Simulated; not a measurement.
Ti3Nb: single point with PBEsol

The system is Ti3Nb.

```
Nb Ti
1.0
     4.13343    0.00000    0.00000
     0.00000    4.13343    0.00000
     0.00000    0.00000    4.13343
Nb Ti
1 3
Direct
  0.00000 0.00000 0.00000
  0.50000 0.50000 0.00000
  0.50000 0.00000 0.50000
  0.00000 0.50000 0.50000
```

The cell comes from a database or a generator and needn't be the stable form of this composition.

```json
{"Program": "unnamed code", "Task": "single point", "Functional": "PBEsol", "Potentials or basis": "all-electron LAPW, scalar-relativistic", "Cutoff": "216 eV (chosen from the basis error)", "Basis error allowed": "0.001 eV/atom", "k mesh": "7 × 7 × 7", "Occupations": "fermi-dirac, width 0.05 eV", "Spin": "no spin polarisation"}
```

| Item | Value |
| --- | --- |
| Pressure | -5.0 GPa |
| Band gap on the k mesh | none (metal or under the smearing width) |
| Loewdin charges | Nb -0.49; Ti +0.30 e |

Levels at points of the mesh, in eV from the Fermi level:
```
           k point  band 28  band 29  band 30  band 31  band 32  band 33  band 34  band 35  band 36  band 37
(0.00, 0.00, 0.00)    -2.57    -2.18    -2.18    -2.18     0.70     0.70     0.70     2.47     2.47     2.99
```

Wall time 7.2 s on 2 threads of Arm Neoverse V2, with other jobs on the host, peak memory 0.38 GiB.

Caveat: the atomic charges don't sum to the cell's charge.
